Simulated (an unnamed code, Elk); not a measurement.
**Core levels of ZnPt**

```xyz
2
Lattice="2.8640 0.0000 0.0000 0.0000 2.8640 0.0000 0.0000 0.0000 3.5100" Properties=species:S:1:pos:R:3 pbc="T T T"
Zn    1.4320    1.4320    1.7550
Pt    0.0000    0.0000    0.0000
```

Atom numbers follow the list: Zn1, Pt2.

The cell is COD entry 1522602, as deposited and not checked against the literature; nothing was relaxed.

Computed with Elk 11.2.3 with local patches, DFT, PBE, all-electron APW+lo, Dirac cores, scalar-relativistic bands.

Sampling and basis: a Γ-centred 11×11×9 k mesh, Fermi–Dirac smearing of 0.0272 eV, R·Kmax = 8 on the mean sphere radius, lmax = 10, no spin polarisation; the unnamed code's LAPW agrees with Elk's plain run of this crystal in finding no gap (where the two part, Elk's levels and gaps are left out).

Levels are Kohn–Sham eigenvalues in eV below the Fermi level. Cores are solved by the Dirac equation on point nuclei, without Breit or QED terms; the bands are scalar-relativistic. These are initial-state values: measured binding energies are usually larger (except deep s levels of the heaviest atoms), while splittings and shifts carry over better.

Zn1 (sphere radius 2.14 bohr, 28.44 e inside): 1s 9520.0, 2s 1154.56, 2p1/2 1016.34, 2p3/2 992.46, 3s 125.80
Pt2 (sphere radius 2.49 bohr, 76.50 e inside): 1s 78312.7, 2s 13744.4, 2p1/2 13171.1, 2p3/2 11441.8, 3s 3225.9, 3p1/2 2969.1, 3p3/2 2588.9, 3d3/2 2162.1, 3d5/2 2080.2, 4s 690.72, 4p1/2 581.80, 4p3/2 491.25, 4d3/2 313.09, 4d5/2 296.26, 5s 98.20

Q: What are the spin–orbit splittings of the core shells of Pt2?

A: 2p 1729.3 eV, 3p 380.2 eV, 3d 81.9 eV, 4p 90.5 eV, 4d 16.8 eV.

Shifts from these values (positive: deeper below the Fermi level) under changes of the run:

```tsv
change	Zn1 1s (eV)	Zn1 3s (eV)	Pt2 1s (eV)	Pt2 5s (eV)
functional PBEsol	?	-0.38	-27.78	+0.03
functional AM05	-17.23	?	-59.48	+0.06
volume scaled by 0.97	+0.05	+0.07	+0.07	+0.09
volume scaled by 1.03	-0.04	-0.06	-0.07	-0.09
```

Q: Give the missing entry: row "functional AM05", column "Zn1 3s (eV)".

A: -0.64.

Q: What belongs in the row "functional PBEsol", column "Zn1 1s (eV)"?

A: -8.55.

Wall time with 2 atoms in the input: unnamed code, 74 s, on one thread of Arm Neoverse N1 or Intel Xeon 6975P-C (Granite Rapids), where recorded. Time covers all that its run computed. Some hosts were shared with other jobs. The unnamed code was a development build.
